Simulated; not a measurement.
# Al2Ru: a faulty run and its cure

The input below was meant for crystalline Al2Ru, with PBE, plane waves and PAW.

```yaml
crystal:
  lattice:
    - [0.0, 3.9898374997, 4.3915250777]
    - [2.3524746913, 0.0, 4.3915250777]
    - [2.3524746913, 3.9898374997, 0.0]
  atoms:
    - { symbol: Al, position: [0.07906103, 0.42093897, 0.07906103] }
    - { symbol: Al, position: [0.42093897, 0.07906103, 0.42093897] }
    - { symbol: Al, position: [0.17093897, 0.82906103, 0.17093897] }
    - { symbol: Al, position: [0.82906103, 0.17093897, 0.82906103] }
    - { symbol: Ru, position: [0.75, 0.75, 0.75] }
    - { symbol: Ru, position: [0.5, 0.5, 0.5] }
basis:
  ecutwfc: 420
kpoints:
  mp_grid: { grid: [10, 10, 10] }
hamiltonian:
  xc: pbe
scf:
  occupations: { method: fermi_dirac, width: 0.3 }
output:
  forces: true
  stress: true
  eigenvalues: true
```

Command:

```bash
dft run input.yaml --threads 1 --pin off --max-ram 2560MiB --backend cpu --events-out ev --progress --plain --runs-dir out
```

Output, shortened (HF is the Harris–Foulkes energy, dr2 the density residual in eV):

```text
band count auto-derived: 30 (N_el = 44.0; filled up to band 22; 28 by the electrons, moments and atoms)
Pseudopotential: Al, paw, valence charge 3, recommended cutoff 420 eV (normal)
Pseudopotential: Ru, paw, valence charge 16, recommended cutoff 420 eV (normal)
Crystal: 6 atoms, lattice volume = 82.438 Å³
Basis set: ecut = 420 eV, 1625 PW (Γ), exchange–correlation on 80×72×64 points (8 copies of the dense FFT grid, shifted against one another)
Bands: 30, of which v1, the nominal top of the filled ones, is band 22 counted from 1 (21 counted from 0)
Symmetry: 8 space group operations
Space group: Fddd (ITA 70), of the structure as read, at distance tolerance 4.4e-5 Å
k-points: 171 of 1000
Initial density: superposition of atomic densities, corrected by the library's trained network
SCF iter   1: HF=-13911.634788 eV  Δρ=3.94e-3  dr2=5.84e-3
SCF iter   2: HF=-13911.635138 eV  Δρ=2.27e-3  dr2=2.62e-3
SCF iter   3: HF=-13911.635053 eV  Δρ=4.27e-4  dr2=1.93e-4
SCF iter   4: HF=-13911.635029 eV  Δρ=1.98e-4  dr2=3.96e-5
SCF iter   5: HF=-13911.634989 eV  Δρ=2.23e-5  dr2=3.69e-7
SCF iter   6: F=-13911.634989 eV  HF=-13911.634989 eV  Δρ=5.32e-6  dr2=2.39e-8
SCF 1 converged in 6 iterations: F = -13911.634989 eV  dr2 = 2.39e-8
SCF converged after 6 iterations
Free energy (F): -13911.634989 eV
E sigma→0 (E₀):  -13911.437259 eV
Entropy (-TS):   -0.395459 eV (-65.910 meV/atom)
Fermi energy:    13.998142 eV
--- Forces (eV/Å), atoms counted from 1 ---
  atom   1  Al     0.00000000     0.01732510     0.00000000
  atom   2  Al     0.00000000    -0.01732510     0.00000000
  atom   3  Al     0.00000000    -0.01732510     0.00000000
  atom   4  Al     0.00000000     0.01732510     0.00000000
  atom   5  Ru    -0.00000000     0.00000000     0.00000000
  atom   6  Ru     0.00000000     0.00000000     0.00000000
--- Stress (GPa, compression-positive) ---
        4.133996       0.000000       0.000000
        0.000000       4.545881       0.000000
        0.000000       0.000000       5.052033
  P = ⅓ Tr σ = 4.5773 GPa (45.773 kbar)
```

Task: Which fault does the input hold?
A. Plain mixing at a large step in a long cell
B. A key that the program doesn't know
C. An atom listed twice
D. A smearing wider than the gap allows
E. A charge on a gapped cell under fixed occupations

Result: D. The width is not small against the gap, so it moves electrons across it. The cure is a narrow smearing or fixed occupations.

The change to the input:

```diff
 scf:
-  occupations: { method: fermi_dirac, width: 0.3 }
+  occupations: { method: gaussian, width: 0.01 }
```

The mended run converges, with a largest force of 0.028 eV/Å, a gap on the mesh of 0.09 eV. The faulty run's energy lay 14.7 meV per atom higher.

The mended run took 27 s on 1 thread of Intel(R) Xeon(R) Platinum 8259CL CPU @ 2.50GHz (Skylake/Cascade Lake), on a shared host, peak memory 0.61 GiB.